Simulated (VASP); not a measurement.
Runs of VASP 6.6.1 on ScS. Symmetry: Fm-3m, No. 225, cubic system. Conventional cell: a = 5.166 Å, b = 5.166 Å, c = 5.166 Å, α = 90.00°, β = 90.00°, γ = 90.00°. Around Sc (site symmetry m-3m) lie 6 S at 2.58 Å. S (site symmetry m-3m) is surrounded by 6 Sc at 2.58 Å. 

| level | gap on the mesh (eV) | pressure (GPa) | relaxed volume (Å³/atom) |
| --- | --- | --- | --- |
| optB88-vdW | none | 0.0 | 17.73 |
| vdW-DF-cx | none | 0.0 | (c) |
| optPBE-vdW | none | 0.0 | (a) |
| optB86b-vdW | none | 0.0 | 17.46 |
| vdW-DF | none | 0.0 | 18.55 |
| rev-vdW-DF2 | none | 0.0 | 17.48 |
| BEEF-vdW | none | 0.0 | (b) |
| vdW-DF2 | none | 0.0 | 19.05 |

Alike in all rows: task relaxation of cell and atoms; potentials or basis VASP PAW PBE potentials, release 64 (Sc_sv, S); no spin polarisation; cell relaxed; k mesh 9 × 9 × 9; cutoff (eV) 600; smearing fermi-dirac 0.05 eV.

Question: Fill in the values left out.

Answer: (a) 17.99; (b) 17.90; (c) 17.26.

Caveats: the PAW data sets were made with another functional, which shifts forces and pressure a little; the volume moved by +11 % from the deposited cell, more than functionals usually miss (some runs).

A gap of «none» marks a metal or a gap under the smearing width.

Runs at the PBE level aren't shown here.

Run times: 8 timed runs behind this (inputs of 2 atoms) needed 1.9 to 5.2 min of wall time each (median 2.9 min), on one MPI rank of Intel Xeon Platinum 8559C (Emerald Rapids). Among them: optPBE-vdW cell relaxation, 1.9 min; vdW-DF2 cell relaxation, 5.2 min. Launch command: `mpirun -np 1 vasp_std > vasp.out`. Each time covers all that its run computed. The hosts were shared with other jobs, which can slow a run.
